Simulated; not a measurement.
Te3As2 (Kalgoorlieite):

```
Te As
1.0
     7.17865   -2.00995    0.00000
     7.17865    2.00995    0.00000
    -0.88117    0.00000    9.85970
Te As
6 4
Direct
  0.62560 0.62560 0.96450
  0.37440 0.37440 0.03550
  0.22230 0.22230 0.66100
  0.77770 0.77770 0.33900
  0.97110 0.97110 0.71320
  0.02890 0.02890 0.28680
  0.38670 0.38670 0.55940
  0.61330 0.61330 0.44060
  0.79740 0.79740 0.85920
  0.20260 0.20260 0.14080
```

Program: an electronic-structure code. Alike in all runs: task band structure; potentials or basis built-in PAW; no spin polarisation; cell as given; smearing fixed. Hardware: 1 × NVIDIA H100 80GB HBM3 with 2 threads of AMD EPYC 7R13 Processor (Zen 3) (shared host).

Task: Order these runs on this cell by their wall time, lowest first.
A. level r2SCAN; k mesh 6 × 6 × 4; cutoff (eV) 500; level r2scan
B. level HSE06; k mesh 6 × 6 × 2; cutoff (eV) 420; level hse06
C. level LDA; k mesh 6 × 6 × 4; cutoff (eV) 420; level lda

Result: C (30 s), A (61 s), B (290 s).

Not every run made on this cell is shown here.
